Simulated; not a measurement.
**LiHg (Pm-3m): the size of the finite step**

```yaml
crystal:
  lattice:
    - [3.19705, 0.00000, 0.00000]
    - [0.00000, 3.19705, 0.00000]
    - [0.00000, 0.00000, 3.19705]
  atoms:
    - { symbol: Li, position: [0.00000, 0.00000, 0.00000] }
    - { symbol: Hg, position: [0.50000, 0.50000, 0.50000] }
```

Computed, not measured; unless marked otherwise by LDA, PAW on the program's default frozen-core files (fitted under PBE), scalar-relativistic. k mesh 14×14×14, strains of ±0.005, Fermi-Dirac smearing of 0.100 eV, cutoff 420 eV. The cell was relaxed by PAW under this functional, which moved its volume by -8 % from the database entry's.

**Question.** Elastic constants come from stresses at strains of ±0.005 (two-point stencil): C11 = 56.0, C12 = 42.0, C44 = 35.5 GPa. What does an amplitude of 0.08 give?

**Answer.** C11 = 67.4, C12 = 42.1, C44 = 35.9 GPa. A large step picks up anharmonic terms.

Known limits: frozen-core PAW files fitted under PBE, their cores solved anew for the functional of the run; responses of metals move with mesh and smearing; no spin-orbit coupling on heavy atoms; the softest shear constant rests on one k mesh, and a soft shear can herald a distortion on cooling.

Time and hardware: of two timed runs behind this (LDA elastic-constant; inputs of 2 atoms), the shorter took 46 s of wall time and the longer 49 s, on one thread of Arm Neoverse V1. Launch command: `dft run input.yaml --threads 1 --pin off --max-ram 2560MiB --backend cpu --events-out ev --progress --plain --runs-dir out`. The hosts were shared with other jobs. The program was a development build.
